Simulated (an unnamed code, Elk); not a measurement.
**InHg: Kohn–Sham core eigenvalues**

```
In Hg
1.0
     1.78600    1.03115    4.38933
    -1.78600    1.03115    4.38933
     0.00000   -2.06230    4.38933
In Hg
1 1
Direct
  0.50000 0.50000 0.50000
  0.00000 0.00000 0.00000
```

Atoms are numbered in the order listed.

The cell is COD entry 2106113, as deposited and not checked against the literature; nothing was relaxed.

Theory: DFT, PBE, all-electron APW+lo, Dirac cores, scalar-relativistic bands in Elk 11.2.3 with local patches.

Numerical set-up: a Γ-centred 11×11×11 k mesh, Fermi–Dirac smearing of 0.0272 eV, R·Kmax = 8 on the mean sphere radius, lmax = 10, no spin polarisation; the unnamed code's LAPW agrees with Elk's plain run of this crystal in finding no gap (where the two part, Elk's levels and gaps are left out).

Levels are Kohn–Sham eigenvalues in eV below the Fermi level. Cores are solved by the Dirac equation on point nuclei, without Breit or QED terms; the bands are scalar-relativistic. These are initial-state values: measured binding energies are usually larger (except deep s levels of the heaviest atoms), while splittings and shifts carry over better.

In1 (sphere radius 2.53 bohr, 47.17 e inside): 1s 27733.4, 2s 4148.1, 2p1/2 3868.0, 2p3/2 3657.1, 3s 783.96, 3p1/2 670.94, 3p3/2 632.85, 3d3/2 433.03, 3d5/2 425.22, 4s 115.55
Hg2 (sphere radius 2.72 bohr, 78.81 e inside): 1s 83047.2, 2s 14704.6, 2p1/2 14105.6, 2p3/2 12157.4, 3s 3487.4, 3p1/2 3218.2, 3p3/2 2786.6, 3d3/2 2342.1, 3d5/2 2249.7, 4s 765.00, 4p1/2 649.66, 4p3/2 545.45, 4d3/2 357.27, 4d5/2 337.84, 4f5/2 95.69, 4f7/2 91.49, 5s 115.37

Q: What are the spin–orbit splittings of the core shells of In1?

A: 2p 210.9 eV, 3p 38.1 eV, 3d 7.8 eV.

Shifts from these values (positive: deeper below the Fermi level) under changes of the run:

| change | In1 1s (eV) | In1 4s (eV) | Hg2 1s (eV) | Hg2 5s (eV) |
| --- | --- | --- | --- | --- |
| functional AM05 | ? | -0.30 | -62.03 | +0.05 |
| functional PBEsol | -14.93 | ? | -28.96 | 0.00 |
| volume scaled by 0.95 | +0.05 | +0.07 | +0.15 | +0.16 |
| volume scaled by 1.05 | -0.02 | -0.04 | -0.11 | -0.12 |

Q: What belongs in the row "functional AM05", column "In1 1s (eV)"?

A: -31.03.

Q: Give the missing entry: row "functional PBEsol", column "In1 4s (eV)".

A: -0.22.

Wall time of the runs with 2 atoms in the input: unnamed code, 68 s on one thread of Arm Neoverse V1. Some hosts were shared, so the times are rough. The unnamed code was a development build.
